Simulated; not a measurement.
# MgTl: under pressure

The task here is to estimate one member of a computed series from the others.

Computed with an electronic-structure code (DFT PBEsol, scalar-relativistic, plane waves, PAW, unless a step's input says otherwise).

1 further run of the same task is left out (set aside as unsound or not needed).

## The system as given

It takes space group Pm-3m (No. 221, cubic). Conventional cell: a = 3.622 Å, b = 3.622 Å, c = 3.622 Å, α = 90.00°, β = 90.00°, γ = 90.00°. Mg (site symmetry m-3m) has 8 Tl at 3.14 Å in its first shell of neighbours. Tl (site symmetry m-3m) has 8 Mg at 3.14 Å in its first shell of neighbours.

Coordinates:

```cif
data_structure
_symmetry_space_group_name_H-M 'Pm-3m'
_symmetry_Int_Tables_number 221
_cell_length_a 3.6225
_cell_length_b 3.6225
_cell_length_c 3.6225
_cell_angle_alpha 90.000
_cell_angle_beta 90.000
_cell_angle_gamma 90.000
_cell_volume 47.54
loop_
_atom_site_label
_atom_site_type_symbol
_atom_site_symmetry_multiplicity
_atom_site_Wyckoff_symbol
_atom_site_fract_x
_atom_site_fract_y
_atom_site_fract_z
_atom_site_occupancy
Mg1 Mg 1 a 0.00000 0.00000 0.00000 1
Tl1 Tl 1 b 0.50000 0.50000 0.50000 1
```

This cell was relaxed beforehand with the same method: volume 23.77 Å³/atom, gap on the mesh none (metal).

The first run:

Input file input.yaml:

```yaml
crystal:
  lattice:
    - [3.6568324878, 0.0, 0.0]
    - [0.0, 3.6568324878, 0.0]
    - [0.0, 0.0, 3.6568324878]
  atoms:
    - { symbol: Mg, position: [0.0, 0.0, 0.0] }
    - { symbol: Tl, position: [0.5, 0.5, 0.5] }
basis:
  ecutwfc: 420
kpoints:
  mp_grid: { grid: [12, 12, 12] }
hamiltonian:
  xc: pbesol
scf:
  occupations: { method: gaussian, width: 0.1 }
output:
  forces: true
  stress: true
  eigenvalues: true
relax:
  adjacent_minimum: "off"
  f_tol: 0.008
  max_steps: 50
  cell: { stress_tol: 0.08, p_target: -3.0 }
```

On the command line:

```console
> dft run input.yaml --threads 1 --pin off --max-ram 2560MiB --backend cpu --events-out ev --progress --plain --runs-dir out
```

Steps of the session up to this table: Relaxing at -3 GPa; Target pressure 3 GPa; Relaxing at 8 GPa; Target pressure 15 GPa; Relaxing at 30 GPa; Relaxing at 60 GPa.

One table of the session follows, with a row left open; its other results are not shown here.

It belongs to the step «Volume, cell and gap against pressure». Lengths are those of the vectors of the cell that was run:

| P (GPa) | V (Å³/atom) | a (Å) | b (Å) | c (Å) | ΔH (eV/atom) |
| --- | --- | --- | --- | --- | --- |
| -3 | 26.07 | 3.736 | 3.736 | 3.736 | -0.465 |
| 0 | 23.77 | 3.622 | 3.622 | 3.622 | 0.000 |
| 3 | 22.28 | 3.545 | 3.545 | 3.545 | 0.430 |
| 8 | 20.57 | 3.452 | 3.452 | 3.452 | 1.097 |
| 15 | 18.99 | 3.361 | 3.361 | 3.361 | 1.959 |
| 30 | ? | ? | ? | ? | ? |
| 60 | 14.70 | 3.087 | 3.087 | 3.087 | 6.564 |

Estimate the missing values for P (GPa) = 30.

Worked estimate for «V (Å³/atom)». A straight line through the neighbours (15, 18.99) and (60, 14.70) gives 18.99 + (14.70 − 18.99) × (30 − 15) / (60 − 15) = 17.56; a parabola fitted to 3 rows on both sides gives 16.43.

As computed: V (Å³/atom): 16.93; a (Å): 3.235; b (Å): 3.235; c (Å): 3.235; ΔH (eV/atom): 3.632. In «V (Å³/atom)» the line misses by +0.63 and the parabola by -0.50.

ΔH is E + PV over the energy at zero pressure; a, b and c are the vectors of the computed cell. 

Limits of these values: Other structures may take over in this range; these runs cannot find them.

Timing: 7 timed runs behind this (inputs of 2 atoms) took 6.5 to 19 s of wall time each (median 14 s), on one thread of Arm Neoverse V1. Among them: PBEsol cell relaxation, 15 s. The hosts were shared, and the program was a development build.
